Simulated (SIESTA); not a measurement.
A run of SIESTA 5.4.2:

File MgSe.fdf:

```
SystemName                      MgSe
SystemLabel                     MgSe
NumberOfSpecies                 2
NumberOfAtoms                   2
%block ChemicalSpeciesLabel
  1  34 Se
  2  12 Mg
%endblock ChemicalSpeciesLabel

LatticeConstant                 1.0 Ang
%block LatticeVectors
     0.0000000000     2.7255000000     2.7255000000
     2.7255000000     0.0000000000     2.7255000000
     2.7255000000     2.7255000000     0.0000000000
%endblock LatticeVectors
AtomicCoordinatesFormat         Fractional
%block AtomicCoordinatesAndAtomicSpecies
     0.4869070000     0.5045460000     0.4975680000  1  Se
     0.0032170000    -0.0091710000    -0.0084890000  2  Mg
%endblock AtomicCoordinatesAndAtomicSpecies

%block kgrid.MonkhorstPack
    6   0   0  0.0
    0   6   0  0.0
    0   0   6  0.0
%endblock kgrid.MonkhorstPack
XC.Functional                   GGA
XC.Authors                      PBE
PAO.BasisSize                   TZP
PAO.EnergyShift                 0.003 Ry
Mesh.Cutoff                     800 Ry
OccupationFunction              FD
ElectronicTemperature           0.05 eV
MaxSCFIterations                120
SCF.MustConverge                false
SCF.Mixer.Method                Pulay
SCF.Mixer.Weight                0.25
SCF.Mixer.History               8
SCF.DM.Tolerance                5.0e-05
SCF.H.Tolerance                 1.0e-03 eV
WriteForces                     true
Charge.Mulliken                 end
Siesta2Wannier90.WriteMmn       true
Siesta2Wannier90.WriteAmn       true
Siesta2Wannier90.WriteEig       true
Siesta2Wannier90.NumberOfBands  13
%block PAO.Basis
  Se 4
  n=4 0 3
    5.139 0.000 0.000
  n=4 1 3
    6.735 0.000 0.000
  n=3 2 2
    2.657 0.000
  n=4 2 1
    6.735
  Mg 4
  n=2 0 2
    2.604 0.000
  n=3 0 3
    8.245 0.000 0.000
  n=2 1 2
    2.943 0.000
  n=3 1 1
    8.245
%endblock PAO.Basis
```

Contents of MgSe.win:

```
num_wann = 3
num_bands = 3
exclude_bands = 1-10
num_iter = 2000
num_cg_steps = 50
precond = true
conv_tol = 1.0e-7
conv_window = 5
num_print_cycles = 50
guiding_centres = true

begin unit_cell_cart
ang
   0.0000000000     2.7255000000     2.7255000000
   2.7255000000     0.0000000000     2.7255000000
   2.7255000000     2.7255000000     0.0000000000
end unit_cell_cart

begin atoms_frac
Se    0.4869070000     0.5045460000     0.4975680000
Mg    0.0032170000    -0.0091710000    -0.0084890000
end atoms_frac

begin projections
Se:p
end projections

mp_grid = 5 5 5
begin kpoints
   0.0000000000     0.0000000000     0.0000000000
   0.0000000000     0.0000000000     0.2000000000
   0.0000000000     0.0000000000     0.4000000000
   0.0000000000     0.0000000000     0.6000000000
   0.0000000000     0.0000000000     0.8000000000
   0.0000000000     0.2000000000     0.0000000000
[... 117 lines left out ...]
   0.8000000000     0.8000000000     0.6000000000
   0.8000000000     0.8000000000     0.8000000000
end kpoints
```

Potentials or basis: PseudoDojo 0.4 standard (PBE files), TZP (energy shift 0.003 Ry; two zetas on semicore shells).

Launch:

```sh
$ wannier90.x -pp MgSe
$ siesta MgSe.fdf > MgSe.out 2>&1
$ wannier90.x MgSe
```

Hardware: 1 thread of Arm Neoverse V2, on a shared host.

**Question.** How long does it take, and how much memory?

**Answer.** Run time: 34 s on 1 thread of Arm Neoverse V2 (shared host), peak memory 0.28 GiB. Counts: scf iterations 10, k points 132, bands 41.
